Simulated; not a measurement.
Input and command of a calculation (plane waves; scalar-relativistic PAW potentials unless the input names others):

```yaml
crystal:
  lattice:
    - [2.754642174, 1.5947219416, 8.7618496563]
    - [-2.754642174, 1.5947219416, 8.7618496563]
    - [0.0, -1.5879565526, 4.3796773515]
  atoms:
    - { symbol: Cu, position: [0.4998148468, 0.4998148468, 0.004199221] }
    - { symbol: Cu, position: [0.5157774567, -0.0076598578, -0.0212651494] }
    - { symbol: Cu, position: [-0.0076598578, 0.5157774567, -0.0212651494] }
    - { symbol: Cu, position: [-0.0093702439, -0.0093702439, 0.0313920349] }
    - { symbol: Pt, position: [0.2518885696, 0.2518885696, 0.5021458432] }
    - { symbol: Pt, position: [0.2510893443, 0.7497085152, 0.5011746112] }
    - { symbol: Pt, position: [0.7497085152, 0.2510893443, 0.5011746112] }
    - { symbol: Pt, position: [0.7487252499, 0.7487252499, 0.4996142549] }
    - { symbol: H, position: [0.1852113046, 0.1852113046, 0.3732000929] }
basis:
  ecutwfc: 420
  xc_grid: 2
kpoints:
  mp_grid: { grid: [6, 6, 12] }
hamiltonian:
  xc: pbe
scf:
  occupations: { method: gaussian, width: 0.1 }
  n_extra_bands: 8
output:
  forces: true
  eigenvalues: true
  stress: true
```

```bash
dft run input.yaml --threads 2 --pin off --max-ram 5120MiB --backend cpu --events-out ev --progress --plain --runs-dir out
```

Abridged log:
```
Basis set: ecut = 420 eV, 2243 PW (Γ), FFT grids on a1−2a3, a2−2a3, a3, exchange–correlation on 80×80×64 points (8 copies of the dense FFT grid, shifted against one another)
Bands: 83, of which v1, the nominal top of the filled ones, is band 75 counted from 1 (74 counted from 0)
Symmetry: 2 space group operations
k-points: 131 of 432 (time reversal used)
SCF iter   1: F=—  HF=-76609.413281 eV  |F-HF|=—  |Δ(HF+E_count)|=         —  Δρ=7.04e-3  dr2=6.37e-2  ethr=1.77e-3  ⟨swp⟩=5.0  Hψ=32993  notcnv=0  defer=25
SCF iter   2: F=—  HF=-76609.410763 eV  |F-HF|=—  |Δ(HF+E_count)|=   2.52e-3  Δρ=3.20e-3  dr2=1.76e-2  ethr=4.27e-5  ⟨swp⟩=2.1  Hψ=18234  notcnv=0  defer=25
SCF iter   3: F=—  HF=-76609.408570 eV  |F-HF|=—  |Δ(HF+E_count)|=   2.19e-3  Δρ=1.04e-3  dr2=2.11e-3  ethr=1.18e-5  ⟨swp⟩=2.3  Hψ=16334  notcnv=0  defer=25
SCF iter   4: F=—  HF=-76609.408307 eV  |F-HF|=—  |Δ(HF+E_count)|=   2.63e-4  Δρ=6.78e-4  dr2=4.63e-4  ethr=1.42e-6  ⟨swp⟩=2.0  Hψ=18007  notcnv=0  defer=25
SCF iter   5: F=—  HF=-76609.408179 eV  |F-HF|=—  |Δ(HF+E_count)|=   1.28e-4  Δρ=1.31e-4  dr2=2.34e-5  ethr=3.10e-7  ⟨swp⟩=2.0  Hψ=19836  notcnv=0  defer=25
SCF iter   6: F=—  HF=-76609.408180 eV  |F-HF|=—  |Δ(HF+E_count)|=   6.76e-7  Δρ=4.00e-5  dr2=1.76e-6  ethr=1.57e-8  ⟨swp⟩=2.0  Hψ=16032  notcnv=0  defer=25
SCF iter   7: F=—  HF=-76609.408179 eV  |F-HF|=—  |Δ(HF+E_count)|=   5.73e-8  Δρ=4.34e-5  dr2=1.52e-6  ethr=1.18e-9  ⟨swp⟩=2.0  Hψ=20287  notcnv=0  defer=25
SCF iter   8: F=—  HF=-76609.408179 eV  |F-HF|=—  |Δ(HF+E_count)|=   3.03e-7  Δρ=1.53e-5  dr2=2.17e-7  ethr=1.02e-9  ⟨swp⟩=2.0  Hψ=19172  notcnv=0  defer=25
SCF iter   9: F=-76609.408179 eV  HF=-76609.408179 eV  |F-HF|=1.58e-8  |Δ(HF+E_count)|=   1.36e-8  Δρ=3.40e-6  dr2=1.58e-8  ethr=6.71e-11  ⟨swp⟩=7.1  Hψ=36279  notcnv=0
SCF 1 converged in 9 iterations: F = -76609.408179 eV  dr2 = 1.58e-8
SCF converged after 9 iterations
Free energy (F): -76609.408179 eV
Harris-Foulkes:  -76609.408179 eV  (|F-HF|=1.58e-8)
Internal energy: -76609.379119 eV  (E = F + TS)
E sigma→0 (E₀):  -76609.393649 eV
Entropy (-TS):   -0.029060 eV (-3.229 meV/atom)
Fermi energy:    19.016606 eV
--- Forces (eV/Å), atoms counted from 1 ---
  atom   1  Cu     0.00000000     0.00147048     0.00178066
  atom   2  Cu    -0.01168074    -0.01190051     0.00231446
  atom   3  Cu     0.01168074    -0.01190051     0.00231446
  atom   4  Cu     0.00000000     0.00663785    -0.00126370
  atom   5  Pt     0.00000000    -0.00168160     0.00501870
  atom   6  Pt     0.00046075    -0.00031716    -0.00212258
  atom   7  Pt    -0.00046075    -0.00031716    -0.00212258
  atom   8  Pt     0.00000000    -0.00154692    -0.00136166
  atom   9  H      0.00000000     0.01955551    -0.00455070
--- Stress (GPa, compression-positive) ---
       -0.008886       0.000000       0.000000
        0.000000       0.011887       0.010219
        0.000000       0.010219       0.110430
  P = ⅓ Tr σ = 0.0378 GPa (0.378 kbar)
```

Apart from outputs and the relaxation, which only the reference makes, the input differs from a reference run on usual settings in basis.xc_grid: not typed → 2; scf.n_extra_bands: not typed → 8. The reference, at the same geometry, ended its own course with pressure 0.04 GPa, largest force 0.020 eV/Å, no gap on the mesh. This run converged in 9 SCF iterations with an energy at zero smearing within 0.01 meV/atom of the reference's, pressure 0.04 GPa, largest force 0.020 eV/Å, no gap on the mesh.

The run took 77 s on 2 threads of Arm Neoverse V1, on a shared host, peak memory 1.1 GiB.